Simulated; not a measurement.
The system is Ni3Ge.

```
Ge Ni
1.0
     3.53033    0.00000    0.00000
     0.00000    3.53033    0.00000
     0.00000    0.00000    3.53033
Ge Ni
1 3
Cartesian
  0.0000 0.0000 0.0000
  1.7652 1.7652 0.0000
  0.0000 1.7652 1.7652
  1.7652 0.0000 1.7652
```

The cell comes from a database or a generator and needn't be the stable form of this composition.

Base run:

```yaml
Program: an electronic-structure code
Functional: LDA
Potentials_or_basis: all-electron LAPW, scalar-relativistic
Cutoff: 285 eV
Density_cutoff: 1141 eV
Basis_error_allowed: 0.002 eV/atom
k_mesh: 8 × 8 × 8
Occupations: fermi-dirac, width 0.05 eV
Spin: collinear spin, ferromagnetic start
Starting_moments: "[0.0, 1.0, 1.0, 1.0] μB"
```

Its results: pressure -7.8 GPa; net moment 0.00 μB per cell.

Q: The run is repeated on the same cell with these changes: functional from LDA to r2SCAN. What comes out?

A: Pressure 0.3 GPa; net moment -0.16 μB per cell; site moments Ge +0.01; Ni -0.06 μB.

Not every run made on this cell is shown here.

Wall time of the runs with 4 atoms in the input: LDA band structure, 39 s; r2SCAN band structure, 71 s. They ran on 4 threads of Arm Neoverse N1. This isn't a like-for-like benchmark. The hosts were shared, and the program was a development build.
